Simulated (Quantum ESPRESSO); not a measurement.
# EuS (Fm-3m) in Quantum ESPRESSO: a series of runs, part 2 of 2

Quantum ESPRESSO 7.5. The steps go on from the part before.

**3. Wannier functions, LDA, collinear spin, ferromagnetic start**

Input file pw.in:

```
&CONTROL
  calculation = 'scf'
  prefix = 'pwscf'
  outdir = './tmp'
  pseudo_dir = './pseudo'
  tprnfor = .true.
  tstress = .true.
  disk_io = 'low'
/
&SYSTEM
  ibrav = 0
  nat = 2
  ntyp = 2
  ecutwfc = 50
  ecutrho = 300
  nbnd = 21
  occupations = 'smearing'
  smearing = 'fd'
  degauss = 0.00367493
  nspin = 2
  starting_magnetization(1) = 0.4118
  starting_magnetization(2) = 0
/
&ELECTRONS
  conv_thr = 4d-10
  electron_maxstep = 120
  mixing_beta = 0.3
/
ATOMIC_SPECIES
Eu   151.9640 Eu.LDA_PW-JTH.UPF
S     32.0600 S.LDA_PW-JTH.UPF
CELL_PARAMETERS angstrom
   0.0000000000    2.9785000000    2.9785000000
   2.9785000000    0.0000000000    2.9785000000
   2.9785000000    2.9785000000    0.0000000000
ATOMIC_POSITIONS crystal
Eu     0.0000000000    0.0000000000    0.0000000000
S      0.5000000000    0.5000000000    0.5000000000
K_POINTS automatic
6 6 6 0 0 0
```

Input file nscf.in:

```
&CONTROL
  calculation = 'nscf'
  prefix = 'pwscf'
  outdir = './tmp'
  pseudo_dir = './pseudo'
  disk_io = 'low'
/
&SYSTEM
  ibrav = 0
  nat = 2
  ntyp = 2
  ecutwfc = 50
  ecutrho = 300
  nbnd = 33
  occupations = 'smearing'
  smearing = 'fd'
  degauss = 0.00367493
  nspin = 2
  starting_magnetization(1) = 0.4118
  starting_magnetization(2) = 0
  nosym = .true.
  noinv = .true.
/
&ELECTRONS
  conv_thr = 1d-09
  electron_maxstep = 120
  mixing_beta = 0.3
  diago_full_acc = .true.
/
ATOMIC_SPECIES
Eu   151.9640 Eu.LDA_PW-JTH.UPF
S     32.0600 S.LDA_PW-JTH.UPF
CELL_PARAMETERS angstrom
   0.0000000000    2.9785000000    2.9785000000
   2.9785000000    0.0000000000    2.9785000000
   2.9785000000    2.9785000000    0.0000000000
ATOMIC_POSITIONS crystal
Eu     0.0000000000    0.0000000000    0.0000000000
S      0.5000000000    0.5000000000    0.5000000000
K_POINTS crystal
125
  0.00000000   0.00000000   0.00000000 8.00000000e-03
  0.00000000   0.00000000   0.20000000 8.00000000e-03
  0.00000000   0.00000000   0.40000000 8.00000000e-03
  0.00000000   0.00000000   0.60000000 8.00000000e-03
  0.00000000   0.00000000   0.80000000 8.00000000e-03
  0.00000000   0.20000000   0.00000000 8.00000000e-03
[... 117 lines left out ...]
  0.80000000   0.80000000   0.60000000 8.00000000e-03
  0.80000000   0.80000000   0.80000000 8.00000000e-03
```

Input file pw2wan_up.in:

```
&INPUTPP
  prefix = 'pwscf'
  outdir = './tmp'
  seedname = 'w_up'
  write_mmn = .true.
  write_amn = .true.
  spin_component = 'up'
/
```

Input file pw2wan_dn.in:

```
&INPUTPP
  prefix = 'pwscf'
  outdir = './tmp'
  seedname = 'w_dn'
  write_mmn = .true.
  write_amn = .true.
  spin_component = 'down'
/
```

Input file bands.in:

```
&CONTROL
  calculation = 'bands'
  prefix = 'pwscf'
  outdir = './tmp'
  pseudo_dir = './pseudo'
  disk_io = 'low'
/
&SYSTEM
  ibrav = 0
  nat = 2
  ntyp = 2
  ecutwfc = 50
  ecutrho = 300
  nbnd = 33
  occupations = 'smearing'
  smearing = 'fd'
  degauss = 0.00367493
  nspin = 2
  starting_magnetization(1) = 0.4118
  starting_magnetization(2) = 0
/
&ELECTRONS
  conv_thr = 1d-08
  electron_maxstep = 120
  mixing_beta = 0.3
  diago_full_acc = .true.
/
ATOMIC_SPECIES
Eu   151.9640 Eu.LDA_PW-JTH.UPF
S     32.0600 S.LDA_PW-JTH.UPF
CELL_PARAMETERS angstrom
   0.0000000000    2.9785000000    2.9785000000
   2.9785000000    0.0000000000    2.9785000000
   2.9785000000    2.9785000000    0.0000000000
ATOMIC_POSITIONS crystal
Eu     0.0000000000    0.0000000000    0.0000000000
S      0.5000000000    0.5000000000    0.5000000000
K_POINTS crystal
77
  0.00000000   0.00000000   0.00000000 1
  0.04166700   0.00000000   0.04166700 1
  0.08333300   0.00000000   0.08333300 1
  0.12500000   0.00000000   0.12500000 1
  0.16666700   0.00000000   0.16666700 1
  0.20833300   0.00000000   0.20833300 1
[... 69 lines left out ...]
  0.53125000   0.06250000   0.53125000 1
  0.50000000   0.00000000   0.50000000 1
```

Input file w_up.win:

```
num_wann = 20
num_bands = 32
guiding_centres = true
dis_froz_max = 12.52
dis_num_iter = 600
dis_mix_ratio = 0.5
dis_conv_tol = 1.0d-9
num_iter = 400
conv_tol = 1.0d-9
conv_window = 4
num_print_cycles = 40
fermi_energy = 10.519
bands_plot = true
write_hr = true
mp_grid = 5 5 5
exclude_bands = 1
spin = up
begin projections
Eu: s;p;d;f
S: s;p
end projections
begin unit_cell_cart
ang
  0.0000000000   2.9785000000   2.9785000000
  2.9785000000   0.0000000000   2.9785000000
  2.9785000000   2.9785000000   0.0000000000
end unit_cell_cart
begin atoms_frac
Eu   0.0000000000   0.0000000000   0.0000000000
S    0.5000000000   0.5000000000   0.5000000000
end atoms_frac
begin kpoint_path
G   0.0000000000   0.0000000000   0.0000000000  X   0.5000000000   0.0000000000   0.5000000000
X   0.5000000000   0.0000000000   0.5000000000  W   0.5000000000   0.2500000000   0.7500000000
W   0.5000000000   0.2500000000   0.7500000000  K   0.3750000000   0.3750000000   0.7500000000
K   0.3750000000   0.3750000000   0.7500000000  G   0.0000000000   0.0000000000   0.0000000000
G   0.0000000000   0.0000000000   0.0000000000  L   0.5000000000   0.5000000000   0.5000000000
L   0.5000000000   0.5000000000   0.5000000000  U   0.6250000000   0.2500000000   0.6250000000
U   0.6250000000   0.2500000000   0.6250000000  W   0.5000000000   0.2500000000   0.7500000000
W   0.5000000000   0.2500000000   0.7500000000  L   0.5000000000   0.5000000000   0.5000000000
L   0.5000000000   0.5000000000   0.5000000000  K   0.3750000000   0.3750000000   0.7500000000
U   0.6250000000   0.2500000000   0.6250000000  X   0.5000000000   0.0000000000   0.5000000000
end kpoint_path
bands_num_points = 12
begin kpoints
  0.00000000   0.00000000   0.00000000
  0.00000000   0.00000000   0.20000000
  0.00000000   0.00000000   0.40000000
  0.00000000   0.00000000   0.60000000
  0.00000000   0.00000000   0.80000000
  0.00000000   0.20000000   0.00000000
[... 117 lines left out ...]
  0.80000000   0.80000000   0.60000000
  0.80000000   0.80000000   0.80000000
end kpoints
```

Input file w_dn.win:

```
num_wann = 20
num_bands = 32
guiding_centres = true
dis_froz_max = 11.52
dis_num_iter = 600
dis_mix_ratio = 0.5
dis_conv_tol = 1.0d-9
num_iter = 400
conv_tol = 1.0d-9
conv_window = 4
num_print_cycles = 40
fermi_energy = 10.519
bands_plot = true
write_hr = true
mp_grid = 5 5 5
exclude_bands = 1
spin = down
begin projections
Eu: s;p;d;f
S: s;p
end projections
begin unit_cell_cart
ang
  0.0000000000   2.9785000000   2.9785000000
  2.9785000000   0.0000000000   2.9785000000
  2.9785000000   2.9785000000   0.0000000000
end unit_cell_cart
begin atoms_frac
Eu   0.0000000000   0.0000000000   0.0000000000
S    0.5000000000   0.5000000000   0.5000000000
end atoms_frac
begin kpoint_path
G   0.0000000000   0.0000000000   0.0000000000  X   0.5000000000   0.0000000000   0.5000000000
X   0.5000000000   0.0000000000   0.5000000000  W   0.5000000000   0.2500000000   0.7500000000
W   0.5000000000   0.2500000000   0.7500000000  K   0.3750000000   0.3750000000   0.7500000000
K   0.3750000000   0.3750000000   0.7500000000  G   0.0000000000   0.0000000000   0.0000000000
G   0.0000000000   0.0000000000   0.0000000000  L   0.5000000000   0.5000000000   0.5000000000
L   0.5000000000   0.5000000000   0.5000000000  U   0.6250000000   0.2500000000   0.6250000000
U   0.6250000000   0.2500000000   0.6250000000  W   0.5000000000   0.2500000000   0.7500000000
W   0.5000000000   0.2500000000   0.7500000000  L   0.5000000000   0.5000000000   0.5000000000
L   0.5000000000   0.5000000000   0.5000000000  K   0.3750000000   0.3750000000   0.7500000000
U   0.6250000000   0.2500000000   0.6250000000  X   0.5000000000   0.0000000000   0.5000000000
end kpoint_path
bands_num_points = 12
begin kpoints
  0.00000000   0.00000000   0.00000000
  0.00000000   0.00000000   0.20000000
  0.00000000   0.00000000   0.40000000
  0.00000000   0.00000000   0.60000000
  0.00000000   0.00000000   0.80000000
  0.00000000   0.20000000   0.00000000
[... 117 lines left out ...]
  0.80000000   0.80000000   0.60000000
  0.80000000   0.80000000   0.80000000
end kpoints
```

Potentials or basis: JTH 2.0 LDA.

Launch:

```console
$ OMP_NUM_THREADS=1 pw.x -in pw.in > pw.out
$ OMP_NUM_THREADS=1 pw.x -in nscf.in > nscf.out
$ wannier90.x -pp w_up
$ OMP_NUM_THREADS=1 pw2wannier90.x -in pw2wan_up.in > pw2wan_up.out
$ wannier90.x w_up
$ wannier90.x -pp w_dn
$ OMP_NUM_THREADS=1 pw2wannier90.x -in pw2wan_dn.in > pw2wan_dn.out
$ wannier90.x w_dn
$ OMP_NUM_THREADS=1 pw.x -in bands.in > bands.out
```

pw.out:

```text
This program is part of the open-source Quantum ESPRESSO suite
     for quantum simulation of materials; please cite
         "P. Giannozzi et al., J. Phys.:Condens. Matter 21 395502 (2009);
         "P. Giannozzi et al., J. Phys.:Condens. Matter 29 465901 (2017);
         "P. Giannozzi et al., J. Chem. Phys. 152 154105 (2020);
     in publications or presentations arising from this work. More details at

     file Eu.LDA_PW-JTH.UPF: wavefunction(s)  5S 6S 5P 0P 5D 0D 4F 0F renormalized
     file S.LDA_PW-JTH.UPF: wavefunction(s)  3S 0S 3P 0P renormalized
     Message from routine setup:
     using ibrav=0 with symmetry is DISCOURAGED, use correct ibrav instead

     G-vector sticks info
     --------------------
     sticks:   dense  smooth     PW     G-vecs:    dense   smooth      PW
     Sum        1285     859    253                30923    16889    2741

     Using Slab Decomposition

     bravais-lattice index     =            0
     lattice parameter (alat)  =       7.9600  a.u.
     unit-cell volume          =     356.6313 (a.u.)^3
     number of atoms/cell      =            2
     number of atomic types    =            2
     number of electrons       =        23.00
     number of Kohn-Sham states=           21
     kinetic-energy cutoff     =      50.0000  Ry
     charge density cutoff     =     300.0000  Ry
     scf convergence threshold =      4.0E-10
     mixing beta               =       0.3000
     number of iterations used =            8  plain     mixing
     Exchange-correlation= SLA PW NOGX NOGC
                           (   1   4   0   0   0   0   0)

     celldm(1)=   7.959971  celldm(2)=   0.000000  celldm(3)=   0.000000
     celldm(4)=   0.000000  celldm(5)=   0.000000  celldm(6)=   0.000000

     crystal axes: (cart. coord. in units of alat)
               a(1) = (   0.000000   0.707107   0.707107 )
               a(2) = (   0.707107   0.000000   0.707107 )
               a(3) = (   0.707107   0.707107   0.000000 )

     reciprocal axes: (cart. coord. in units 2 pi/alat)
               b(1) = ( -0.707107  0.707107  0.707107 )
               b(2) = (  0.707107 -0.707107  0.707107 )
               b(3) = (  0.707107  0.707107 -0.707107 )

     PseudoPot. # 1 for Eu read from file:
     Eu.LDA_PW-JTH.UPF
     Pseudo is Projector augmented-wave + core cor, Zval = 17.0
     Generated using ATOMPAW code
     Shape of augmentation charge: SINC**2
     Using radial grid of 1109 points,  8 beta functions with:
                l(1) =   0
                l(2) =   0
                l(3) =   1
[... 278 lines left out ...]
     atom   1 (R=0.292)  charge= 14.5921  magn=  6.6863
     atom   2 (R=0.292)  charge=  5.4601  magn= -0.0472

     End of self-consistent calculation

 ------ SPIN UP ------------

          k = 0.0000 0.0000 0.0000 (  2109 PWs)   bands (ev):

   -31.1628  -9.8628  -9.8628  -9.8628  -2.9044   7.7723   7.7723   7.7723
    10.1022  10.2732  10.2732  10.2732  10.6010  10.6010  10.6010  11.1841
    11.4226  11.4226  11.4226  12.2739  12.2739

          k = 0.1179 0.1179-0.1179 (  2112 PWs)   bands (ev):
[... 37 lines left out ...]
   -31.1499 -10.1257  -9.9402  -9.8884  -2.1885   5.5057   6.6978   6.8527
    10.0954  10.1315  10.1546  10.2215  10.2299  10.2630  10.2716  12.5837
    13.2383  13.5749  14.1162  15.2822  16.8489

          k = 0.0000-0.2357 0.2357 (  2117 PWs)   bands (ev):

   -31.1553 -10.0270  -9.9127  -9.8703  -2.4586   6.0885   6.9648   7.3142
    10.0698  10.1675  10.1902  10.2500  10.2868  10.2918  10.3073  12.0403
    12.2191  12.4999  13.2217  14.4227  15.0582

          k = 0.4714 0.0000-0.0000 (  2129 PWs)   bands (ev):
[... 37 lines left out ...]
   -31.1458 -10.0625  -9.9919  -9.9740  -2.3701   6.5977   6.6216   6.9693
    10.0240  10.1471  10.1844  10.1996  10.2178  10.2527  10.3158  11.2402
    13.5386  13.7169  14.4595  14.9927  15.8589

 ------ SPIN DOWN ----------

          k = 0.0000 0.0000 0.0000 (  2109 PWs)   bands (ev):

   -28.3085  -7.6859  -7.6859  -7.6859  -2.8707   7.9694   7.9694   7.9694
    11.6353  12.1113  12.1113  12.1113  13.0263  13.0263  14.1773  14.7756
    14.7756  14.7756  14.9407  14.9407  14.9407

          k = 0.1179 0.1179-0.1179 (  2112 PWs)   bands (ev):
[... 37 lines left out ...]
   -28.2908  -8.0815  -7.7890  -7.7167  -2.0784   5.7271   6.8432   7.0493
    12.7239  13.6669  13.8295  14.2325  14.6049  14.7057  14.7356  14.7699
    14.9260  14.9772  15.2474  16.2465  17.7897

          k = 0.0000-0.2357 0.2357 (  2117 PWs)   bands (ev):

   -28.2982  -7.9403  -7.7527  -7.6934  -2.3619   6.2858   7.1131   7.5137
    12.1658  12.7815  13.0305  13.7080  14.4852  14.5681  14.6082  14.7580
    14.8460  14.8658  14.9856  15.2181  16.0090

          k = 0.4714 0.0000-0.0000 (  2129 PWs)   bands (ev):
[... 37 lines left out ...]
   -28.2852  -7.9537  -7.8586  -7.8500  -2.3418   6.7968   6.8588   7.1996
    11.3636  13.6648  14.3265  14.5210  14.5231  14.5735  14.7219  14.8856
    14.9037  15.1501  15.4398  16.1556  16.6048

     the Fermi energy is    10.5190 ev

!    total energy              =    -691.91627639 Ry
     total all-electron energy =      -691.916276 Ry
     estimated scf accuracy    <          3.7E-10 Ry
     smearing contrib. (-TS)   =      -0.00106666 Ry
     internal energy E=F+TS    =    -691.91520973 Ry

     The total energy is F=E-TS. E is the sum of the following terms:
     one-electron contribution =     -87.92303380 Ry
     hartree contribution      =      53.02156493 Ry
     xc contribution           =     -26.13551533 Ry
     ewald contribution        =    -152.11607848 Ry
     one-center paw contrib.   =    -478.76214704 Ry

     total magnetization       =     6.93 Bohr mag/cell
     absolute magnetization    =     7.05 Bohr mag/cell

     convergence has been achieved in  17 iterations

     negative rho (up, down):  2.575E-02 2.661E-02

     Forces acting on atoms (cartesian axes, Ry/au):

     atom    1 type  1   force =    -0.00000000   -0.00000000   -0.00000000
     atom    2 type  2   force =     0.00000000    0.00000000    0.00000000

     Total force =     0.000000     Total SCF correction =     0.000000

     Computing stress (Cartesian axis) and pressure

     negative rho (up, down):  2.575E-02 2.661E-02
          total   stress  (Ry/bohr**3)                   (kbar)     P=      -81.56
  -0.00055445  -0.00000000  -0.00000000          -81.56       -0.00       -0.00
  -0.00000000  -0.00055445  -0.00000000           -0.00      -81.56       -0.00
  -0.00000000  -0.00000000  -0.00055445           -0.00       -0.00      -81.56

=------------------------------------------------------------------------------=
   JOB DONE.
=------------------------------------------------------------------------------=
```

What came out:

| Quantity | Value |
| --- | --- |
| Free energy | -9414.0005 eV |
| Pressure | -8.2 GPa |
| Band gap on the k mesh | none (metal or under the smearing width) |
| Net moment | 6.93 μB per cell |
| Absolute moment | 7.05 μB per cell |
| Site moments | Eu +6.69; S -0.05 μB |
| Valence electrons inside the program's atomic spheres | Eu 14.59; S 5.46 |
| Total Wannier spread | 42.13 Å² over 40 functions |
| RMS miss of the Wannier bands | 0.017 eV |

Levels at the corners of the path, in eV from the Fermi level:
Spin up:
| point | band 13 | band 14 | band 15 | band 16 | band 17 | band 18 |
| --- | --- | --- | --- | --- | --- | --- |
| Γ | 0.08 | 0.08 | 0.08 | 0.67 | 0.90 | 0.90 |
| X | -0.31 | -0.27 | -0.07 | -0.07 | 2.88 | 3.02 |
| W | -0.29 | -0.27 | -0.23 | 1.81 | 1.81 | 3.36 |
| K | -0.31 | -0.27 | -0.20 | 0.71 | 3.50 | 3.82 |
| Γ | 0.08 | 0.08 | 0.08 | 0.67 | 0.90 | 0.90 |
| L | -0.30 | -0.26 | -0.24 | 2.94 | 3.07 | 3.44 |
| U | -0.31 | -0.27 | -0.20 | 0.71 | 3.50 | 3.82 |
| W | -0.29 | -0.27 | -0.23 | 1.81 | 1.81 | 3.36 |
| L | -0.30 | -0.26 | -0.24 | 2.94 | 3.07 | 3.44 |
| K | -0.31 | -0.27 | -0.20 | 0.71 | 3.50 | 3.82 |
| U | -0.31 | -0.27 | -0.20 | 0.71 | 3.50 | 3.82 |
| X | -0.31 | -0.27 | -0.07 | -0.07 | 2.88 | 3.02 |
Spin down:
| point | band 4 | band 5 | band 6 | band 7 | band 8 | band 9 | band 10 | band 11 | band 12 | band 13 |
| --- | --- | --- | --- | --- | --- | --- | --- | --- | --- | --- |
| Γ | -18.21 | -13.39 | -2.55 | -2.55 | -2.55 | 1.12 | 1.59 | 1.59 | 1.59 | 2.51 |
| X | -18.33 | -13.04 | -3.73 | -2.91 | -2.91 | -0.40 | 3.61 | 3.74 | 3.91 | 4.00 |
| W | -18.38 | -12.80 | -3.95 | -3.53 | -3.53 | 2.00 | 2.00 | 3.86 | 3.98 | 4.03 |
| K | -18.30 | -12.81 | -3.95 | -3.66 | -3.34 | 0.91 | 3.45 | 3.83 | 3.90 | 4.05 |
| Γ | -18.21 | -13.39 | -2.55 | -2.55 | -2.55 | 1.12 | 1.59 | 1.59 | 1.59 | 2.51 |
| L | -18.24 | -12.43 | -5.19 | -3.74 | -3.74 | 2.62 | 3.77 | 3.77 | 3.78 | 4.08 |
| U | -18.30 | -12.81 | -3.95 | -3.66 | -3.34 | 0.91 | 3.45 | 3.83 | 3.90 | 4.05 |
| W | -18.38 | -12.80 | -3.95 | -3.53 | -3.53 | 2.00 | 2.00 | 3.86 | 3.98 | 4.03 |
| L | -18.24 | -12.43 | -5.19 | -3.74 | -3.74 | 2.62 | 3.77 | 3.77 | 3.78 | 4.08 |
| K | -18.30 | -12.81 | -3.95 | -3.66 | -3.34 | 0.91 | 3.45 | 3.83 | 3.90 | 4.05 |
| U | -18.30 | -12.81 | -3.95 | -3.66 | -3.34 | 0.91 | 3.45 | 3.83 | 3.90 | 4.05 |
| X | -18.33 | -13.04 | -3.73 | -2.91 | -2.91 | -0.40 | 3.61 | 3.74 | 3.91 | 4.00 |

Spin up: Wannier functions:
| function | nearest atom | distance (Å) | spread (Å²) | on-site energy from the reference level (eV) |
| --- | --- | --- | --- | --- |
| 1 | 1 Eu | 0.53 | 1.31 | -4.31 |
| 2 | 1 Eu | 0.51 | 1.28 | -3.64 |
| 3 | 1 Eu | 0.52 | 1.06 | -4.20 |
| 4 | 1 Eu | 0.53 | 1.11 | -4.47 |
| 5 | 1 Eu | 0.54 | 1.37 | -4.47 |
| 6 | 1 Eu | 0.53 | 1.38 | -4.03 |
| 7 | 1 Eu | 0.52 | 1.35 | -3.71 |
| 8 | 1 Eu | 0.49 | 0.99 | -3.32 |
| 9 | 1 Eu | 0.53 | 1.38 | -3.80 |
| 10 | 1 Eu | 0.09 | 0.63 | -0.20 |
| 11 | 1 Eu | 0.47 | 1.27 | -2.65 |
| 12 | 1 Eu | 0.48 | 1.29 | -2.95 |
| 13 | 1 Eu | 0.18 | 0.82 | -0.14 |
| 14 | 1 Eu | 0.06 | 0.62 | -0.22 |
| 15 | 1 Eu | 0.42 | 1.24 | -1.61 |
| 16 | 1 Eu | 0.14 | 0.64 | -0.05 |
| 17 | 2 S | 0.48 | 1.17 | -4.97 |
| 18 | 2 S | 0.48 | 1.17 | -5.01 |
| 19 | 2 S | 0.48 | 1.17 | -5.03 |
| 20 | 2 S | 0.48 | 1.17 | -5.04 |
Spin down: Wannier functions:
| function | nearest atom | distance (Å) | spread (Å²) | on-site energy from the reference level (eV) |
| --- | --- | --- | --- | --- |
| 1 | 1 Eu | 2.28 | 1.73 | 3.93 |
| 2 | 1 Eu | 0.44 | 0.89 | -2.72 |
| 3 | 1 Eu | 0.48 | 0.90 | -1.82 |
| 4 | 1 Eu | 0.46 | 0.91 | -2.40 |
| 5 | 1 Eu | 0.65 | 1.17 | 0.15 |
| 6 | 1 Eu | 0.60 | 1.06 | -0.59 |
| 7 | 1 Eu | 0.66 | 1.15 | 0.08 |
| 8 | 1 Eu | 0.52 | 0.92 | -0.75 |
| 9 | 1 Eu | 0.55 | 1.01 | -0.92 |
| 10 | 1 Eu | 0.08 | 0.62 | 3.27 |
| 11 | 1 Eu | 0.36 | 0.91 | -2.20 |
| 12 | 1 Eu | 0.28 | 0.82 | -0.61 |
| 13 | 1 Eu | 0.06 | 0.61 | 3.60 |
| 14 | 1 Eu | 0.60 | 1.12 | 0.11 |
| 15 | 1 Eu | 0.34 | 0.82 | -1.28 |
| 16 | 1 Eu | 0.03 | 0.57 | 4.06 |
| 17 | 2 S | 0.48 | 1.18 | -5.01 |
| 18 | 2 S | 0.50 | 1.11 | -4.94 |
| 19 | 2 S | 0.50 | 1.12 | -4.97 |
| 20 | 2 S | 0.50 | 1.11 | -4.94 |

Parts of the spread (Å²): spin up: invariant 18.95, diagonal 0.002, off-diagonal 3.45, total 22.40; spin down: invariant 16.35, diagonal 0.003, off-diagonal 3.38, total 19.73. Against the direct bands the interpolation misses by 17 meV (root mean square) and 228 meV at most, for states up to 1 eV over the reference level.

Caveat: the k mesh is coarse; spin-orbit coupling is left out, which moves the levels of the heavy elements; the Wannier minimisation didn't converge; a cell with one magnetic atom can't hold antiferromagnetic order, which such compounds often take; without U or exact exchange the f levels are misplaced, which can close gaps and shift moments and volumes.

**4. How close it comes**

Step 2. The gap isn't set beside the deposited one, since this odd mesh misses points on the zone boundary.

Step 3. A measured gap of EuS is 1.72 eV (optical; 300 K; powder; “Crystal-field mediated electronic transitions of EuS up to 35 GPa”, 2022, pmc:8786971); the calculated 0.00 eV misses it by -1.72 eV. So large a miss can be the level of theory's own, or it may mean another phase, state or a wrong row. Spin-orbit coupling on Eu is left out. The value is that of LDA on a finite k mesh, which can miss the band edges, without temperature or zero-point motion. Semilocal functionals fall short of measured gaps as a rule. The run's magnetic order (collinear spin, ferromagnetic start) needn't be the measured crystal's.
